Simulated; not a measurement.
EuMn2Sb2: Cu on a Sb site

All numbers are calculated (PBEsol, collinear spin, no spin-orbit coupling; PAW set soft_2, 420 eV, k-mesh 3×3×3), not measured.

The relaxed host crystal (no gap at this level of theory):

```
Eu Mn Sb
1.0
     4.21964    0.00000    0.00000
    -2.10982    3.65432    0.00000
     0.00000    0.00000    7.51635
Eu Mn Sb
1 2 2
Direct
  0.00000 0.00000 0.00000
  0.33333 0.66667 0.60883
  0.66667 0.33333 0.39117
  0.33333 0.66667 0.26605
  0.66667 0.33333 0.73395
```

Supercell of 20 atoms, rows of the matrix [[0,0,-1],[0,2,0],[2,0,0]] times the cell vectors; Cu on a Sb site at (0.333, 0.667, 0.266) in fractions of the cell above. Atoms are relaxed at the host's cell, from a start shaken by 0.05 Å near the defect. The cell loses 1 of its 8 Sb, so this is a heavily doped crystal.

Distances from the Cu atom (Å), by shell of the perfect crystal:

```
shell      perfect crystal  relaxed, charge 0
 4 Mn  2.60 (2.58 to 2.61)               2.41
 3 Eu                 3.15               3.02
```

```csv
charge,moment of the cell (μB),moment on Cu (μB),gap of the cell on the mesh (eV)
0,53.54,0.19,0.00
```

No formation energy is given, since most atoms moved, so the host may distort by itself.

Caveats: 4f shell without a U, which puts 4f levels too near the Fermi level; open f or d shells may hold a state above the lowest; most atoms moved far, the host may distort by itself; small supercell, so energies and levels can be off by tenths of an eV; one random start near the defect, so other minima are possible.

Replacing Sb with Cu draws the surrounding metal atoms inward: the Mn neighbours move from 2.60 to 2.41 Å and the Eu neighbours from 3.15 to 3.02 Å. This fits the exchange of a large pnictide anion for a smaller metal atom, with Cu–Mn contacts that are probably metallic rather than polar covalent. The small Cu moment of 0.19 μB suggests a nearly filled 3d shell, weakly polarised by hybridisation with Mn.

The host's Mn–Sb distances are, however, clearly too short for the high-spin Mn(II) expected in this compound. Its cell was probably relaxed in a low-moment or non-magnetic state, which would compress the defect's surroundings and exaggerate the short Cu–Mn contacts. The cell moment of 53.54 μB requires largely parallel Eu and Mn spins, whereas Mn is known to order antiferromagnetically here; the spin arrangement used to start the calculation is the likely cause. The result therefore doesn't show that Cu induces ferromagnetism, nor that it causes metallicity, since the calculated host is already gapless.

Wall time of the runs, where recorded: PBEsol single point (20 atoms), 38 s; PBEsol cell relaxation (5 atoms), 84 s; PBEsol relaxation (20 atoms), 15 min. They ran on 8 threads of Arm Neoverse V1. Launch command: `dft run input.yaml --threads 8 --pin off --max-ram 14336MiB --backend cpu --events-out ev --progress --plain --runs-dir out`. The times give a sense of scale, and aren't a controlled comparison. The machines were shared, and the program was a development build.
